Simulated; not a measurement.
## Hf: equation of state with LDA

Crystal: Hf.

```
Hf
1.0
     3.19670    0.00000    0.00000
    -1.59835    2.76842    0.00000
     0.00000    0.00000    5.05780
Hf
2
Direct
  0.66667 0.33333 0.75000
  0.33333 0.66667 0.25000
```

```yaml
Program: an electronic-structure code
Task: equation of state
Functional: LDA
Potentials_or_basis: all-electron LAPW, scalar-relativistic
Basis_error_allowed: 0.001 eV/atom
k_mesh: 10 × 10 × 5
Occupations: fermi-dirac, width 0.05 eV
Spin: no spin polarisation
```

```json
{
 "Equilibrium volume": "20.80 Å³/atom (rough: see the caveat)",
 "Bulk modulus at fixed shape and positions": "121 GPa (rough)"
}
```

Energy against volume, from the lowest point:
```
volume (Å³/atom)  energy (meV/atom)
          21.037               0.00
          21.485               7.12
          21.933              20.51
          22.380              39.59
          22.828              63.85
          23.276              92.80
          23.723             126.03
```

All runs of the series together: 2 min on 1 thread of Arm Neoverse V2 (shared host).

Caveat: the minimum lies near or beyond the end of the volumes run; the cell was scaled at fixed shape and fractional positions, which overstates the stiffness of a crystal with free parameters, most of all of layers and chains. Spin-orbit coupling is left out, which matters for the levels of Hf.
